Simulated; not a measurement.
# TiZn3: how the free axis answers a strain

TiZn3, Pm-3m, a = 3.855 Å. The structure is a COD entry; whether it is the stable form wasn't checked. The program: PBEsol, PAW, 420 eV, Γ-centred 14×14×14 mesh on 4 atoms, Gaussian smearing 0.10 eV; no spin polarisation. Series: biaxial strain in the a-b plane, c and atoms relaxed; x is the strain in per cent. y is the change of c in per cent of 3.855 Å.

```tsv
x (%)	y (%)
-6.0	?
-4.0	4.37
-2.0	2.48
0.0	0.00
2.0	-3.20
4.0	-6.10
6.0	-8.64
```

**Question.** Fit y = c1 x + c2 x² to the other rows, say what c1 measures, and predict the missing y.

**Answer.** Least squares on the rows shown. y = −1.283 x − 0.03503 x². With no stress along c, c1 = −2C12/C11 = -1.283. With a term in x³ added, the coefficient of x becomes -1.466, 14 % more, which shows how far this figure hangs on the form. At x = -6.0 the fit asked for gives 6.44 %. The run gave 6.21 %, so the fit is 0.23 % too high, within the rms miss on the fitted rows (0.33 %).

Wall times with 4 atoms in the input, where recorded: PBEsol single point, 15 s on one thread of Arm Neoverse V1; PBEsol cell relaxation (6 runs), 2.4 to 3.8 min each on one thread of Arm Neoverse V2. Each time covers all that its run computed. The hosts were shared, so the times are rough. The program was a development build.
